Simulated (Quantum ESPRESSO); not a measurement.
## TbO2 under changes of volume

One of the cells (11.853 Å³/atom); the others are scaled copies at fixed shape and fractional positions:

```xyz
3
Lattice="0.0000 2.6100 2.6100 2.6100 0.0000 2.6100 2.6100 2.6100 0.0000" Properties=species:S:1:pos:R:3 pbc="T T T"
Tb    0.0000    0.0000    0.0000
O     3.9150    3.9150    3.9150
O     1.3050    1.3050    1.3050
```

- Program: Quantum ESPRESSO 7.5
- Functional: PBE
- Potentials or basis: SSSP 1.3 efficiency PBE
- Cutoff: 748 eV
- Density cutoff: 5987 eV
- k mesh: 9 × 9 × 9
- Occupations: fermi-dirac, width 0.05 eV
- Spin: collinear spin, ferromagnetic start
- Starting moments: [6.0, 0.0, 0.0] μB

```csv
volume (Å³/atom),energy over the lowest point (meV/atom),pressure (GPa),gap on the mesh (eV)
11.142,127.68,29.5,0.32
11.379,88.07,23.5,0.31
11.616,?,?,?
11.853,33.11,13.4,0.29
12.090,16.17,9.0,0.28
12.327,5.36,5.2,0.27
12.564,0.00,1.7,0.26
```

Question: What does the run at 11.616 Å³/atom give?

Answer: Energy over the lowest point 56.82 meV/atom; pressure 18.3 GPa; gap on the mesh 0.30 eV.

Worked out: A Birch-Murnaghan fit of order 3 (a polynomial in V^(-2/3)) to the other rows has its minimum at 12.70 Å³/atom, just outside them, with B0 = V·E''(V) = 169 GPa and B' = 4.6. It gives 56.82 meV/atom at 11.616 Å³/atom, against the run's 56.82, and -dE/dV = 18.5 GPa, against 18.3. A straight line through the other rows of the gap, of slope -0.499 eV per unit of ln V, gives 0.30 eV, against the run's 0.30.

Energies are extrapolated to zero smearing.

Caveats: the magnetic or orbital state may not be the lowest; spin-orbit coupling is left out, which moves the levels of the heavy elements; an odd mesh through Γ misses points on the zone boundary, where band edges often lie; without U or exact exchange the f levels are misplaced, which can shift volumes.

Timing: 7 timed runs behind this (PBE single point; inputs of 3 atoms) took 89 s to 2.3 min of wall time each (median 2 min), on 2 MPI ranks of Intel Xeon Platinum 8488C (Sapphire Rapids). Launch command: `OMP_NUM_THREADS=1 mpirun -n 2 pw.x -nk 2 -in pw.in > pw.out`. The hosts were shared with other jobs, which can slow a run.
